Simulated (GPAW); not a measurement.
Input of a GPAW 26.7.0 run:

Contents of run.py:

```python
from ase import Atoms
from ase.dft.bandgap import bandgap
from ase.io import write
from ase.units import Bohr, GPa
from gpaw import GPAW, PW
from gpaw.elf import elf_from_dft_calculation

atoms = Atoms(['Ir', 'Ga'],
              cell=[[3.004, 0.0, 0.0],
                    [0.0, 3.004, 0.0],
                    [0.0, 0.0, 3.004]],
              scaled_positions=[[0.5, 0.5, 0.5],
                                [0.0, 0.0, 0.0]],
              pbc=True)

calc = GPAW(mode=PW(600),
            xc='RPBE',
            kpts={'size': (9, 9, 9), 'gamma': True},
            occupations={'name': 'methfessel-paxton', 'order': 0, 'width': 0.1},
            nbands=19,
            convergence={'density': 1e-05, 'energy': 1e-05},
            maxiter=150,
            txt='gpaw.txt')
atoms.calc = calc
energy = atoms.get_potential_energy()
forces = atoms.get_forces()
stress = atoms.get_stress()
calc.write('gs.gpw')
write('result.traj', atoms)
print(f'Energy: {energy:.6f} eV')
print('Forces (eV/A):')
print(forces.round(4))
print('Stress (GPa):', (stress / GPa).round(3))
print('Fermi level:', round(calc.get_fermi_level(), 4), 'eV')
print(f'Gap: {bandgap(calc)[0]:.4f} eV, direct: {bandgap(calc, direct=True)[0]:.4f} eV')

# fields on the real-space grid
write('density.cube', atoms, data=calc.get_pseudo_density() * Bohr**3)
write('potential.cube', atoms, data=calc.get_electrostatic_potential())
write('elf.cube', atoms, data=elf_from_dft_calculation(calc).data)
```

Potentials or basis: the program's PAW data sets (release 1.2.1) made for this functional, pw.

Launch:

```console
$ OMP_NUM_THREADS=1 python run.py
```

Task: Predict the band gap on the k mesh.

Result: None (metal or under the smearing width).

Task: What does it give for the pressure?

Result: 17.9 GPa.

Caveat: so large a pressure means that the cell lies far from this level's equilibrium, or that cutoff or potentials fall short. The run has no spin-orbit coupling, so splittings on Ir are missing.

Time and hardware: the RPBE single point behind this (2 atoms in its input) took 11 s of wall time on one thread of Arm Neoverse V2. The host was shared, so the time is rough.
